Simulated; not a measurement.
**YSb: the effect of functional**

The system is YSb.

```
Sb Y
1.0
     0.00000    3.09500    3.09500
     3.09500    0.00000    3.09500
     3.09500    3.09500    0.00000
Sb Y
1 1
Cartesian
  0.0000 0.0000 0.0000
  3.0950 3.0950 3.0950
```

Alike in all runs:

```yaml
Program: an electronic-structure code
Task: projected density of states
Potentials_or_basis: built-in PAW
k_mesh: 4 × 4 × 4
Occupations: fermi-dirac, width 0.05 eV
Spin: no spin polarisation
```

```tsv
functional	cutoff	pressure (GPa)
LDA	420 eV (not typed: the program's choice for these potentials)	-3.8
PBEsol	420 eV (not typed: the program's choice for these potentials)	-2.0
r2SCAN	500 eV (not typed: the program's choice for these potentials)	?
HSE06	420 eV (not typed: the program's choice for these potentials)	-0.1
PBE0	420 eV (not typed: the program's choice for these potentials)	-0.1
r2SCAN0	500 eV (not typed: the program's choice for these potentials)	0.0
```

What does the run with functional r2SCAN give?

Pressure 0.6 GPa.

Caveats: all runs use coarse meshes; the PAW data sets come from PBE, with cores solved anew for the run's functional, which leaves a small shift of forces and pressure; the density of states is complete only up to the lowest level of the last band computed; the thresholds are loose for stress (some runs).

Cost: 6 timed runs behind this (inputs of 2 atoms) needed 0.58 to 12 s of wall time each (median 5.5 s), on 2 threads of Intel Xeon 6975P-C (Granite Rapids). Launch command: `dft run input.yaml --threads 2 --pin off --max-ram 5632MiB --backend cpu --events-out ev --progress --plain --runs-dir out`. The hosts were shared, so the times are rough. The program was a development build.
